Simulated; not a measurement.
# HgS under changes of volume

One of the cells (25.047 Å³/atom); the others are scaled copies at fixed shape and fractional positions:

```
CELL_PARAMETERS angstrom
0.00000 2.92585 2.92585
2.92585 0.00000 2.92585
2.92585 2.92585 0.00000
ATOMIC_POSITIONS crystal
Hg 0.00000 0.00000 0.00000
S 0.75000 0.75000 0.75000
```

Measurements of this composition are mostly on another form, of space group No. 152.

- Program: an electronic-structure code
- Functional: PBE
- Potentials or basis: all-electron LAPW, scalar-relativistic
- Cutoff: 269 eV (chosen from the basis error)
- Basis error allowed: 0.0005 eV/atom
- k mesh: 8 × 8 × 8
- Occupations: fermi-dirac, width 0.05 eV
- Spin: no spin polarisation

| volume (Å³/atom) | energy over the lowest point (meV/atom) | pressure (GPa) |
| --- | --- | --- |
| 23.544 | ? | ? |
| 24.045 | 58.43 | 7.4 |
| 24.546 | 37.86 | 5.8 |
| 25.047 | 22.23 | 4.3 |
| 25.548 | 11.00 | 2.9 |
| 26.049 | 3.73 | 1.7 |
| 26.550 | 0.00 | 0.7 |

Q: What does the run at 23.544 Å³/atom give?

A: Energy over the lowest point 84.51 meV/atom; pressure 9.3 GPa.

Worked out: A Birch-Murnaghan fit of order 3 (a polynomial in V^(-2/3)) to the other rows has its minimum at 26.89 Å³/atom, just outside them, with B0 = V·E''(V) = 51 GPa and B' = 4.9. It gives 84.51 meV/atom at 23.544 Å³/atom, against the run's 84.51, and -dE/dV = 9.3 GPa, against 9.3.

Energies are extrapolated to zero smearing.

Timing: 7 timed runs behind this (PBE single point; inputs of 2 atoms) took 15 to 16 s of wall time each (median 15 s), on one thread of AMD EPYC 7R43 (Zen 3). Launch command: `dft run input.yaml --threads 1 --pin off --max-ram 3072MiB --backend cpu --events-out ev --progress --plain --runs-dir out`. The hosts were shared, and the program was a development build.
